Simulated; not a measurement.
## Point defect: Cr on a Ba site in BaS

These are results of DFT PBE, scalar-relativistic, plane waves, PAW, not measurements. (420 eV cutoff, 2×2×2 k-mesh, shifted by half a step, Gaussian smearing of 0.01 eV, collinear spin)

Host crystal, relaxed:

```
Ba S
1.0
     0.00000    3.21426    3.21426
     3.21426    0.00000    3.21426
     3.21426    3.21426    0.00000
Ba S
1 1
Direct
  0.00000 0.00000 0.00000
  0.50000 0.50000 0.50000
```

Supercell of 32 atoms, rows in host cell vectors: 1 -3 1; 1 1 1; -3 1 1. Atoms relax at the host's cell, keeping the symmetry that the supercell leaves at the site. The cell is small, so energies carry finite-size errors of tenths of an eV. The host's Kohn–Sham gap is 2.23 eV. Atoms are taken from and returned to the elements' standard states. Charged cells are corrected for image charges with the computed static dielectric tensor (mean 15.3) and aligned with the host's potential at far atoms (alignment terms reach 0.39 eV; the program doubts the alignment in some charges, where it is up to 0.39 eV). No band-filling term is added, and the Fermi level counts from the host's valence band top.

Spin-orbit coupling is left out, which matters for the bands and energies of heavy elements.

Defect: Cr on a Ba site set at (0.000, 0.000, 0.000) of the host cell. In charge +1 some atom moved by up to 0.5 Å, so the relaxed defect can differ in kind from the start. Before relaxation its nearest neighbours are 6 S at 3.21 Å.

```tsv
charge	E_f at the valence band top (eV)	over the neutral state (eV)	moment (μB)	largest move (Å)	atoms near the site
+1	4.22	-1.41	3.00	0.52	6 S at 2.70 Å
0	5.63	0.00	4.00	0.26	6 S at 2.96 Å
-1	7.43	1.81	5.00	0.06	6 S at 3.17 Å
```

Among the charges computed the stable one is +1 at the valence band top, changing to 0 at 1.41 eV, changing to -1 at 1.81 eV. In charge 0 the cell has partly filled bands: a level of the defect may be part filled, the carrier may sit in the host's bands, or levels may cross between the k points, so transitions that involve it are doubtful.

Run times: 7 of the runs behind this took 3.5 s to 2 min of wall time each (median 25 s), on 1 to 10 threads of various Arm Neoverse and Intel Xeon processors (where recorded). Of these: PBE single point, 7.5 s on 4 threads; PBE relaxation (3 runs), 1.8 to 2 min each on 4 threads. Launch command of the longest: `dft run input.yaml --threads 4 --pin off --max-ram 6144MiB --backend cpu --events-out ev --progress --plain --runs-dir out`. Each time covers all that its run computed. Some machines were shared, and the program was a development build.
